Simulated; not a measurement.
# LuSb under changes of volume

One of the cells (28.076 Å³/atom); the others are scaled copies at fixed shape and fractional positions:

```
Lu Sb
1.0
     0.00000    3.03933    3.03933
     3.03933    0.00000    3.03933
     3.03933    3.03933    0.00000
Lu Sb
1 1
Direct
  0.00000 0.00000 0.00000
  0.50000 0.50000 0.50000
```

The cell is a database's computed one.

```yaml
Program: an electronic-structure code
Functional: r2SCAN
Potentials_or_basis: built-in PAW
Cutoff: "500 eV (not typed: the program's choice for these potentials)"
k_mesh: 8 × 8 × 8
Occupations: fermi-dirac, width 0.05 eV
Spin: no spin polarisation
```

```tsv
volume (Å³/atom)	energy over the lowest point (meV/atom)	pressure (GPa)
26.391	?	?
26.953	9.17	2.8
27.514	2.02	1.3
28.076	0.00	-0.1
28.637	2.56	-1.4
29.199	9.25	-2.5
29.760	19.70	-3.5
```

Q: What does the run at 26.391 Å³/atom give?

A: Energy over the lowest point 22.03 meV/atom; pressure 4.5 GPa.

Worked out: A Birch-Murnaghan fit of order 3 (a polynomial in V^(-2/3)) to the other rows has its minimum at 28.03 Å³/atom with B0 = V·E''(V) = 66 GPa and B' = 4.2. It gives 21.99 meV/atom at 26.391 Å³/atom, against the run's 22.03, and -dE/dV = 4.5 GPa, against 4.5.

Energies are extrapolated to zero smearing.

Caveats: the PAW data sets come from PBE, with cores solved anew for the run's functional, which leaves a small shift of forces and pressure.

Cost: 7 timed runs behind this (r2SCAN single point; inputs of 2 atoms) took 4.3 to 5.6 s of wall time each (median 4.6 s), on 2 threads of Arm Neoverse V1. Launch command: `dft run input.yaml --threads 2 --pin off --max-ram 5632MiB --backend cpu --events-out ev --progress --plain --runs-dir out`. The hosts were shared, and the program was a development build.
